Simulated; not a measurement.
**MgRh: enthalpy against pressure**

MgRh, Pm-3m, a = 3.083 Å. The structure is a COD entry; whether it is the stable form wasn't checked. The program: PBEsol, PAW, 420 eV, Γ-centred 14×14×14 mesh on 2 atoms, Gaussian smearing 0.10 eV; no spin polarisation. Cell and atoms are relaxed at each pressure, and no other structure is tried, so the rows at high pressure may lie past a change of phase. y is the enthalpy over the state at zero pressure; there V0 = 14.647 Å³/atom. The pressures are the targets, met within 0.05 GPa.

| P (GPa) | y (eV/atom) |
| --- | --- |
| -3.0 | -0.2776 |
| 0.0 | 0.0000 |
| 3.0 | 0.2711 |
| 8.0 | ? |
| 15.0 | 1.3037 |
| 30.0 | 2.5070 |
| 60.0 | 4.7182 |

**Question.** Fit y = c1 P + c2 P² + c3 P³ to the other rows, say what c1 and c2 mean, and predict the missing value.

**Answer.** Least squares on the rows shown. y = 0.091093 P − 0.00029523 P² + 1.4605×10⁻⁶ P³. Since dH/dP = V, c1 is V0: 0.091093 eV/GPa × 160.2 = 14.593 Å³ against 14.647; c2 = −V0/(2B0) gives B0 = 154 GPa, where a Birch–Murnaghan fit to the volumes of the same runs (not shown) gives 127 GPa: a cubic over this range folds the higher terms into c2. At P = 8.0 the fit asked for gives 0.7106 eV/atom. The run gave 0.7105 eV/atom, so the fit is 0.0001 eV/atom too high, within the rms miss on the fitted rows (0.0009 eV/atom).

Cost: 7 of the runs behind this (inputs of 2 atoms) took 7.5 to 16 s of wall time each (median 9.4 s), on one thread of Arm Neoverse V1 or Arm Neoverse V2. Among them: PBEsol cell relaxation, 16 s. Launch command of the longest: `dft run input.yaml --threads 1 --pin off --max-ram 3072MiB --backend cpu --events-out ev --progress --plain --runs-dir out`. The hosts were shared, and the program was a development build.
